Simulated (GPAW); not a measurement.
**GaNi in GPAW: convergence with convergence criteria**

Input of the first run (convergence criteria density=0.001 energy=0.01 eigenstates=0.0001); the others differ in this setting and in those tied to it:

run.py

```python
from ase import Atoms
from ase.dft.bandgap import bandgap
from ase.io import write
from ase.units import GPa
from gpaw import GPAW, PW

atoms = Atoms(['Ga', 'Ni'],
              cell=[[2.886, 0.0, 0.0],
                    [0.0, 2.886, 0.0],
                    [0.0, 0.0, 2.886]],
              scaled_positions=[[0.0, 0.0, 0.0],
                                [0.5, 0.5, 0.5]],
              pbc=True)
atoms.set_initial_magnetic_moments([0.0, 1.0])

calc = GPAW(mode=PW(600),
            xc='LDA',
            kpts={'size': (9, 9, 9), 'gamma': True},
            occupations={'name': 'fermi-dirac', 'width': 0.05},
            nbands=20,
            convergence={'density': 0.001, 'energy': 0.01, 'eigenstates': 0.0001},
            maxiter=100,
            txt='gpaw.txt')
atoms.calc = calc
energy = atoms.get_potential_energy()
forces = atoms.get_forces()
stress = atoms.get_stress()
calc.write('gs.gpw')
write('result.traj', atoms)
print(f'Energy: {energy:.6f} eV')
print('Forces (eV/A):')
print(forces.round(4))
print('Stress (GPa):', (stress / GPa).round(3))
print('Moments:', calc.get_magnetic_moments().round(3))
print('Fermi level:', round(calc.get_fermi_level(), 4), 'eV')
print(f'Gap: {bandgap(calc)[0]:.4f} eV, direct: {bandgap(calc, direct=True)[0]:.4f} eV')
```

Potentials or basis: the program's PAW data sets (release 1.2.1) made for this functional, pw.

Run with:

```bash
$ OMP_NUM_THREADS=1 python run.py
```

Hardware: 1 thread of Arm Neoverse V1, on a shared host.

| convergence criteria | energy less the tightest run, at zero smearing (meV/atom) | SCF cycles | CPU time (s) | peak memory (GiB) |
| --- | --- | --- | --- | --- |
| density=0.001 energy=0.01 eigenstates=0.0001 | 0.00 | 9 | 24 | 0.15 |
| default | 0.00 | 10 | 28 | 0.15 |
| density=1e-05 energy=1e-05 | 0.00 | 12 | 30 | 0.15 |
| density=1e-05 forces=0.0001 | 0.00 | 13 | 31 | 0.15 |
| density=1e-06 energy=1e-06 eigenstates=1e-10 | 0.00 | 13 | 34 | 0.15 |

Against the tightest run, the energy stays within 1 meV/atom from density=0.001 energy=0.01 eigenstates=0.0001 on. The tightest run that finished is the yardstick and may itself not be fully converged.

Caveat, for the tightest run too: the stock nickel data set gives pressures a few GPa off other programs.
